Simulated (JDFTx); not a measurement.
Crystal: SiC (Moissanite 3C).

```
Si C
1.0
     0.00000    2.17900    2.17900
     2.17900    0.00000    2.17900
     2.17900    2.17900    0.00000
Si C
1 1
Direct
  0.00000 0.00000 0.00000
  0.75000 0.75000 0.75000
```

Base run:

| Item | Value |
| --- | --- |
| Program | JDFTx 1.7.0 (patched build) |
| Functional | PBEsol |
| Potentials or basis | PseudoDojo-SR-PBEsol-0.4.1-standard with smoothed tails |
| Cutoff | 1116 eV |
| Density cutoff | 8925 eV |
| k mesh | 10 × 10 × 10 |
| Occupations | fermi-dirac, width 0.05 eV |
| Spin | no spin polarisation |

Its results: band gap on the k mesh 1.24 eV, indirect (least direct gap 4.46 eV); pressure -0.1 GPa.

Question: The run is repeated on the same cell with these changes: functional from PBEsol to LDA; potentials or basis from PseudoDojo-SR-PBEsol-0.4.1-standard with smoothed tails to PseudoDojo-SR-LDA-0.4.1-standard with smoothed tails. What comes out?

Answer: Band gap on the k mesh 1.33 eV, indirect (least direct gap 4.53 eV); pressure -4.9 GPa.

Caveats: the empty levels aren't tightly converged (some runs).

A k mesh can miss the band edges.

Wall-clock times with 2 atoms in the input: LDA single point, 41 s on one thread of Arm Neoverse V1; PBEsol single point, 42 s on one thread of Arm Neoverse V2. Launch command: `jdftx -c 1 -i SiC.in -o SiC.out`. The times give a sense of scale, and aren't a controlled comparison. The hosts were shared, so the times are rough.
